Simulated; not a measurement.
NaScSe₂, DFT, PBEsol, PAW with the program's default frozen-core files, scalar-relativistic, run on 1 thread of Intel(R) Xeon(R) Platinum 8488C (Sapphire Rapids) on a shared host.

The cell is COD entry 7062019, as deposited and not checked against the literature; nothing was relaxed. The listed cell was then made from it by scaling, straining or moving an atom.

Command: `dft run input.yaml --threads 1 --pin off --max-ram 4096MiB --backend cpu --events-out ev --progress --plain --runs-dir out`

```yaml
crystal:
  lattice:
    - [1.933066314, 1.1160563567, 6.8093792396]
    - [-1.933066314, 1.1160563567, 6.8093792396]
    - [0.0, -2.2321127134, 6.8093792396]
  atoms:
    - { symbol: Na, position: [0.0, 0.0, 0.0] }
    - { symbol: Sc, position: [0.5, 0.5, 0.5] }
    - { symbol: Se, position: [0.23958, 0.23958, 0.23958] }
    - { symbol: Se, position: [0.76042, 0.76042, 0.76042] }
kpoints:
  mp_grid: { grid: [7, 7, 7] }
scf:
  occupations: { method: fermi_dirac, width: 0.02 }
hamiltonian:
  xc: pbesol
  pseudopotentials: { kind: paw }
output:
  forces: true
  stress: true
  eigenvalues: true
  efg: { contact_densities: true }
```

Q: How large is the problem that the program sets up?

A: 44 irreducible k-points, 1733 plane waves at Γ, 32 bands.

Q: About how long does it take, and how much memory does it use?

A: 5.7 s of wall time for 7 SCF iterations, with a peak of 0.53 GiB. Times on shared machines scatter by tens of per cent.

Q: And the same cell and mesh by crystal-made all-electron datasets, asked for forces, stress, eigenvalues, efg, on the same hardware?

A: 17 s, peak memory 0.85 GiB.
